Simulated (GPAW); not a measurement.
# MgO (Fm-3m) in GPAW: settings compared

The runs below take MgO through equation of state, band structure, with M06-L, GLLB-SC, PBE.

Program: GPAW 26.7.0. These are calculated values, not measurements. Logs are shortened: lines on timing, memory, paths and dates and some standing lists are left out, and cuts for length are marked. The log counts tension as positive stress, the text compression.

**What was measured.**

“Electronic structure of alkaline earth and post-transition metal oxides”, 2009, arxiv:0908.1581 quotes, for a bulk crystal of MgO: band gap 7.83 eV.

The results are compared with them further down.

### Step 1. The structure

It takes space group Fm-3m (No. 225, cubic). Conventional cell: a = 4.194 Å, b = 4.194 Å, c = 4.194 Å, α = 90.00°, β = 90.00°, γ = 90.00°. Mg (site symmetry m-3m) is surrounded by 6 O at 2.10 Å. Around O (site symmetry m-3m) lie 6 Mg at 2.10 Å.

The cell is a database's computed one.

### Step 2. Equation of state, M06-L

Input file run.py:

```python
from ase.eos import EquationOfState
from ase.io import Trajectory, read
from ase.units import GPa
from gpaw import GPAW, PW

atoms = read('MgO.cif')

traj = Trajectory('eos.traj', 'w')
volumes, energies = [], []
for x in [0.94, 0.96, 0.98, 1.0, 1.02, 1.04, 1.06]:
    a = atoms.copy()
    a.set_cell(atoms.cell * x**(1 / 3), scale_atoms=True)
    calc = GPAW(mode=PW(800),
                xc='M06-L',
                kpts={'size': (9, 9, 9), 'gamma': True},
                occupations={'name': 'fermi-dirac', 'width': 0.05},
                nbands=16,
                convergence={'density': 1e-05, 'energy': 1e-05},
                maxiter=150,
                txt=f'eos-{x:.2f}.txt')
    a.calc = calc
    energies.append(a.get_potential_energy(force_consistent=True))
    volumes.append(a.get_volume())
    p = -a.get_stress()[:3].mean() / GPa
    calc.write(f'eos-{x:.2f}.gpw')
    traj.write(a)
    print(f'{x:.2f} {volumes[-1]:10.4f} A^3 {energies[-1]:14.6f} eV {p:9.3f} GPa', flush=True)

v0, e0, B = EquationOfState(volumes, energies, eos='birchmurnaghan').fit()
print(f'V0 = {v0:.4f} A^3, E0 = {e0:.6f} eV, B0 = {B / GPa:.2f} GPa')
```

Input file MgO.cif:

```cif
data_MgO
_cell_length_a 2.96560781
_cell_length_b 2.96560781
_cell_length_c 2.96560781
_cell_angle_alpha 60.00000000
_cell_angle_beta 60.00000000
_cell_angle_gamma 60.00000000
_space_group_name_H-M_alt 'P1'
_space_group_name_Hall 'P 1'
_space_group_IT_number 1
loop_
_space_group_symop_operation_xyz
'x,y,z'
loop_
_atom_site_label
_atom_site_type_symbol
_atom_site_symmetry_multiplicity
_atom_site_Wyckoff_symbol
_atom_site_fract_x
_atom_site_fract_y
_atom_site_fract_z
_atom_site_occupancy
Mg1 Mg 1 a 0.0000000000 0.0000000000 0.0000000000 1
O1 O 1 a 0.5000000000 0.5000000000 0.5000000000 1
```

Potentials or basis: GPAW PAW data sets (gpaw-data 1.2.1), pw.

Started as:

```
$ OMP_NUM_THREADS=1 python run.py
```

The log of the run:

```text
__  _  _
 | _ |_)|_||  |
 |__||  | ||/\| - 26.7.0

Input parameters:
  mode=PW(ecut=800.0),
  convergence={'density': 1e-05, 'energy': 1e-05},
  kpts=MonkhorstPack(size=(9, 9, 9), gamma=True),
  maxiter=150,
  nbands=16,
  occupations=Occupations(name='fermi-dirac', width=0.05),
  xc=XC(name='M06-L')

Diagonalizing LCAO Hamiltonian
Converting LCAO to pw mode

               O

       Mg

Atoms  # Å, Bohr magnetons
|   | symbol |        x |        y |        z |    initial magnetic moments |
|---|--------|----------|----------|----------|-----------------------------|
| 0 |     Mg | 0.000000 | 0.000000 | 0.000000 | ( 0.0000,  0.0000,  0.0000) |
| 1 |      O | 2.925527 | 1.689054 | 1.194341 | ( 0.0000,  0.0000,  0.0000) |

Unit cell  # Å
| periodic |        x |        y |        z |  lengths |    angles |
|----------|----------|----------|----------|----------|-----------|
|      yes | 2.925527 | 0.000000 | 0.000000 | 2.925527 | 60.000000 |
|      yes | 1.462764 | 2.533581 | 0.000000 | 2.925527 | 60.000000 |
|      yes | 1.462764 | 0.844527 | 2.388683 | 2.925527 | 60.000000 |

Number of symmetries: 48
Symmetry operations  # r_c * U_cc + t_c -> r_c
|    | kind |            matrix            |
|----|------|------------------------------|
|  0 |  σ   |  1, 0, 0,  1, 0,-1,  1,-1, 0 |
|  1 |  C2  |  1, 0, 0,  1,-1, 0,  1, 0,-1 |
|  2 |  E   |  1, 0, 0,  0, 1, 0,  0, 0, 1 |
|  3 |  σ   |  1, 0, 0,  0, 0, 1,  0, 1, 0 |
|  4 |  C4  |  1, 0,-1,  1, 0, 0,  1,-1, 0 |
|  5 |  S6  |  1, 0,-1,  1,-1, 0,  1, 0, 0 |
|  6 |  σ   |  1, 0,-1,  0, 1,-1,  0, 0,-1 |
|  7 |  C3  |  1, 0,-1,  0, 0,-1,  0, 1,-1 |
|  8 |  S6  |  1,-1, 0,  1, 0, 0,  1, 0,-1 |
|  9 |  C4  |  1,-1, 0,  1, 0,-1,  1, 0, 0 |
| 10 |  C3  |  1,-1, 0,  0,-1, 1,  0,-1, 0 |
| 11 |  σ   |  1,-1, 0,  0,-1, 0,  0,-1, 1 |
| 12 |  σ   |  0, 1, 0,  1, 0, 0,  0, 0, 1 |
| 13 |  C4  |  0, 1, 0,  0, 1,-1, -1, 1, 0 |
| 14 |  C3  |  0, 1, 0,  0, 0, 1,  1, 0, 0 |
| 15 |  S6  |  0, 1, 0, -1, 1, 0,  0, 1,-1 |
| 16 |  C2  |  0, 1,-1,  1, 0,-1,  0, 0,-1 |
| 17 |  σ   |  0, 1,-1,  0, 1, 0, -1, 1, 0 |
| 18 |  S4  |  0, 1,-1,  0, 0,-1,  1, 0,-1 |
| 19 |  C4  |  0, 1,-1, -1, 1, 0,  0, 1, 0 |
| 20 |  C3  |  0, 0, 1,  1, 0, 0,  0, 1, 0 |
| 21 |  σ   |  0, 0, 1,  0, 1, 0,  1, 0, 0 |
| 22 |  S6  |  0, 0, 1,  0,-1, 1, -1, 0, 1 |
| 23 |  C4  |  0, 0, 1, -1, 0, 1,  0,-1, 1 |
| 24 |  S4  |  0, 0,-1,  1, 0,-1,  0, 1,-1 |
| 25 |  C3  |  0, 0,-1,  0, 1,-1,  1, 0,-1 |
| 26 |  C2  |  0, 0,-1,  0,-1, 0, -1, 0, 0 |
| 27 |  S6  |  0, 0,-1, -1, 0, 0,  0,-1, 0 |
| 28 |  S4  |  0,-1, 1,  1,-1, 0,  0,-1, 0 |
| 29 |  C4  |  0,-1, 1,  0, 0, 1, -1, 0, 1 |
| 30 |  C2  |  0,-1, 1,  0,-1, 0,  1,-1, 0 |
| 31 |  σ   |  0,-1, 1, -1, 0, 1,  0, 0, 1 |
| 32 |  C3  |  0,-1, 0,  1,-1, 0,  0,-1, 1 |
| 33 |  S6  |  0,-1, 0,  0, 0,-1, -1, 0, 0 |
| 34 |  S4  |  0,-1, 0,  0,-1, 1,  1,-1, 0 |
| 35 |  C2  |  0,-1, 0, -1, 0, 0,  0, 0,-1 |
| 36 |  C2  | -1, 1, 0,  0, 1, 0,  0, 1,-1 |
| 37 |  S6  | -1, 1, 0,  0, 1,-1,  0, 1, 0 |
| 38 |  S4  | -1, 1, 0, -1, 0, 1, -1, 0, 0 |
| 39 |  C3  | -1, 1, 0, -1, 0, 0, -1, 0, 1 |
| 40 |  S6  | -1, 0, 1,  0, 0, 1,  0,-1, 1 |
| 41 |  C2  | -1, 0, 1,  0,-1, 1,  0, 0, 1 |
| 42 |  C3  | -1, 0, 1, -1, 1, 0, -1, 0, 0 |
| 43 |  S4  | -1, 0, 1, -1, 0, 0, -1, 1, 0 |
| 44 |  C2  | -1, 0, 0,  0, 0,-1,  0,-1, 0 |
| 45 |  i   | -1, 0, 0,  0,-1, 0,  0, 0,-1 |
[... 71 lines left out ...]

    Using partial waves for Mg as LCAO basis

  O:
    name:    Oxygen
    Z:       8.0
    valence: 6
    core:    2
    charge:  0.0  # [|e|]
    compensation charges:
      type: gauss
      rc: 0.21  # [Å]
      lmax: 2
    cutoffs:
      filter: 1.17  # [Å]
      core: 0.83  # [Å]
    projectors
    | kind |    occ | energy [eV] | rcut [Å] |
    |------|--------|-------------|----------|
    |   2s |  2.000 |     -23.961 |    0.688 |
    |   2p |  4.000 |      -9.029 |    0.598 |
    |    s |        |       3.251 |    0.688 |
    |    p |        |      18.182 |    0.598 |
    |    d |        |       0.000 |    0.619 |

    Using partial waves for O as LCAO basis

Reference energy: -7490.497190  # eV

eigensolver:
  PPCG
  Converge bands: occupied
  niter=2

density mixing:
  MSR1-Mixer
  Pratt-step length: 0.05
  Maximum mixing coefficient: 0.75
  Old densities: 10
  SVD Regularization: 0.005
  Good broyden scale: 1.0
  Trust region scale: 1.0
  Backstep threshold: 4.0
  History deletion threshold: 6.0
  Fourier metric: weight=20.0, sigma=0.015

occupation numbers:
  Fermi-Dirac:
    width: 0.0500  # eV

poisson solver:
  ecut: 6400.0  # eV

xc functional:
  name: M06-L with 2 nearest neighbor stencil

convergence criteria:
- Maximum integral of absolute [dens]ity change: 1e-05 electrons / valence electron
- Maximum [total energy] change in last 3 cyles: 1e-05 eV / valence electron
- Maximum integral of absolute [eigenst]ate change: 4e-08 eV^2 / valence electron
maximum number of iterations: 150

SCF iterations
|iter     | |      energy | eigst |  dens |
|---------|-|-------------|-------|-------|
|iter:   1| |  553.325780 | +7.55 |       |
|iter:   2| |  -13.999983 | +4.75 | -0.64 |
|iter:   3| |   -0.759713 | +5.68 | -0.75 |
|iter:   4| |   -3.045671 | +4.61 | -0.89 |
|iter:   5| |   -5.753591 | +1.92 | -0.93 |
|iter:   6| |  -19.351938 | +1.80 | -1.29 |
|iter:   7| |  -21.458464 | -0.28 | -0.97 |
|iter:   8| |  -20.944573 | -1.64 | -0.83 |
|iter:   9| |  -18.949388 | -0.77 | -0.84 |
|iter:  10| |  -17.682772 | -1.08 | -1.06 |
|iter:  11| |  -17.483603 | -1.65 | -1.38 |
|iter:  12| |  -17.424881 | -1.52 | -1.55 |
|iter:  13| |  -17.439422 | -2.57 | -1.96 |
|iter:  14| |  -17.446416 | -2.31 | -2.04 |
|iter:  15| |  -17.445450 | -3.61 | -2.58 |
|iter:  16| |  -17.445329 | -3.58 | -3.05 |
|iter:  17| |  -17.445353c| -5.17 | -3.44 |
|iter:  18| |  -17.445363c| -5.26 | -3.87 |
|iter:  19| |  -17.445363c| -7.41c| -4.67 |
|iter:  20| |  -17.445363c| -7.32 | -5.26c|
|iter:  21| |  -17.445363c| -7.99c| -5.64c|

Converged in 21 steps
Energy contributions relative to reference atoms: (reference = -7490.497190)

Energy contributions:
  Kinetic:          20.219393
  Coulomb:         -16.519668
  Zero:              0.115231
  External:          0.000000
  Xc:              -21.260320
  Entropy:          -0.000000
  Spinorbit:         0.000000
  ----------------------------
  Free energy:     -17.445363
  Extrapolated:    -17.445363

dipole moment: (-8.343543, -4.817147, -3.406237)  # |e|*Ang

Fermi level: 9.498
Eigenvalues  # (at kpt = [0.000, 0.000, 0.000])
| band index |      eig [eV] | occ [0-2] |
|------------|---------------|-----------|
|          0 |       -70.862 |     2.000 |
|          1 |       -35.130 |     2.000 |
|          2 |       -35.130 |     2.000 |
|          3 |       -35.130 |     2.000 |
|          4 |       -13.912 |     2.000 |
|          5 |         5.017 |     2.000 |
[... 8 lines left out ...]
|         14 |        28.317 |     0.000 |
|         15 |        31.111 |     0.000 |

Gap: 5.323 eV
Transition (v -> c):
  (s=0, k=0, n=7, [0.00, 0.00, 0.00]) -> (s=0, k=0, n=8, [0.00, 0.00, 0.00])
No difference between direct/indirect transitions

Stress tensor  # eV/Ang^3
|         x |         y |         z |
|-----------|-----------|-----------|
| -0.046082 |  0.000000 | -0.000000 |
|  0.000000 | -0.046082 |  0.000000 |
| -0.000000 |  0.000000 | -0.046082 |

# Writing to eos-0.96.gpw (mode='')
```

stdout:

```text
0.94    17.3362 A^3     -17.422119 eV    11.576 GPa
0.96    17.7051 A^3     -17.445363 eV     7.383 GPa
0.98    18.0739 A^3     -17.459572 eV     3.639 GPa
1.00    18.4428 A^3     -17.465381 eV     0.287 GPa
1.02    18.8116 A^3     -17.463809 eV    -2.723 GPa
1.04    19.1805 A^3     -17.455662 eV    -5.420 GPa
1.06    19.5493 A^3     -17.441574 eV    -7.836 GPa
V0 = 18.5452 A^3, E0 = -17.465651 eV, B0 = 156.40 GPa
```

eos-1.00.txt:

```text
SCF iterations
|iter     | |      energy | eigst |  dens |
|---------|-|-------------|-------|-------|
|iter:   1| |  302.570095 | +4.83 |       |
|iter:   2| |   -1.130809 | +2.47 | -0.59 |
|iter:   3| |  -19.485831 | +1.05 | -1.12 |
|iter:   4| |  -19.212633 | -1.29 | -0.89 |
|iter:   5| |  -18.374224 | -1.77 | -0.93 |
[... 51 lines left out ...]
|         14 |        27.500 |     0.000 |
|         15 |        29.893 |     0.000 |

Gap: 4.914 eV
Transition (v -> c):
  (s=0, k=0, n=7, [0.00, 0.00, 0.00]) -> (s=0, k=0, n=8, [0.00, 0.00, 0.00])
No difference between direct/indirect transitions

Stress tensor  # eV/Ang^3
|         x |         y |         z |
|-----------|-----------|-----------|
| -0.001791 |  0.000000 |  0.000000 |
|  0.000000 | -0.001791 |  0.000000 |
| -0.000000 | -0.000000 | -0.001791 |

# Writing to eos-1.00.gpw (mode='')
```

It took 7.3 min on 1 thread of Arm Neoverse V1, shared host; peak memory 0.48 GiB.

What came out:

```yaml
Equilibrium_volume: "9.27 Å³/atom (rough: see the caveat)"
Bulk_modulus: 156 GPa (rough)
```

Energy against volume, from the lowest point:
| volume (Å³/atom) | energy (meV/atom) |
| --- | --- |
| 8.668 | 21.63 |
| 8.853 | 10.01 |
| 9.037 | 2.90 |
| 9.221 | 0.00 |
| 9.406 | 0.79 |
| 9.590 | 4.86 |
| 9.775 | 11.90 |

Caveat: the PAW data sets were made with another functional, which shifts forces and pressure a little.

[end of part 1 of 2]
